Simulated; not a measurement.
SiC (Moissanite 3C) under changes of volume

One of the cells (10.346 Å³/atom); the others are scaled copies at fixed shape and fractional positions:

```
CELL_PARAMETERS angstrom
0.00000 2.17900 2.17900
2.17900 0.00000 2.17900
2.17900 2.17900 0.00000
ATOMIC_POSITIONS crystal
Si 0.00000 0.00000 0.00000
C 0.75000 0.75000 0.75000
```

- Program: an electronic-structure code
- Functional: B3LYP5
- Potentials or basis: built-in PAW
- Cutoff: 420 eV (not typed: the program's choice for these potentials)
- k mesh: 5 × 5 × 5
- Occupations: fermi-dirac, width 0.05 eV
- Spin: no spin polarisation

| volume (Å³/atom) | energy over the lowest point (meV/atom) | pressure (GPa) | gap on the mesh (eV) |
| --- | --- | --- | --- |
| 9.725 | 41.56 | 18.8 | 3.48 |
| 9.932 | 21.07 | 13.0 | 3.48 |
| 10.139 | ? | ? | ? |
| 10.346 | 0.88 | 2.9 | 3.47 |
| 10.553 | 0.00 | -1.4 | 3.47 |
| 10.760 | 4.57 | -5.4 | 3.46 |
| 10.967 | 13.86 | -9.0 | 3.46 |

Question: What does the run at 10.139 Å³/atom give?

Answer: Energy over the lowest point 7.63 meV/atom; pressure 7.7 GPa; gap on the mesh 3.47 eV.

Worked out: A Birch-Murnaghan fit of order 3 (a polynomial in V^(-2/3)) to the other rows has its minimum at 10.48 Å³/atom with B0 = V·E''(V) = 218 GPa and B' = 3.9. It gives 7.71 meV/atom at 10.139 Å³/atom, against the run's 7.63, and -dE/dV = 7.7 GPa, against 7.7. A straight line through the other rows of the gap, of slope -0.186 eV per unit of ln V, gives 3.47 eV, against the run's 3.47.

Energies are extrapolated to zero smearing.

Caveats: all runs use coarse meshes; odd divisions of the mesh miss points on the zone boundary, where band edges often lie, so the gap on the mesh can be too wide; the PAW data sets come from PBE, with cores solved anew for the run's functional, which leaves a small shift of forces and pressure; the thresholds are loose for stress.

A mesh can miss the band edges.

Cost: 7 timed runs behind this (B3LYP5 single point; inputs of 2 atoms) took 4.3 to 5.6 s of wall time each (median 4.5 s), on 2 threads of AMD EPYC 7R43 (Zen 3). Launch command: `dft run input.yaml --threads 2 --pin off --max-ram 5632MiB --backend cpu --events-out ev --progress --plain --runs-dir out`. The hosts were shared, so the times are rough. The program was a development build.
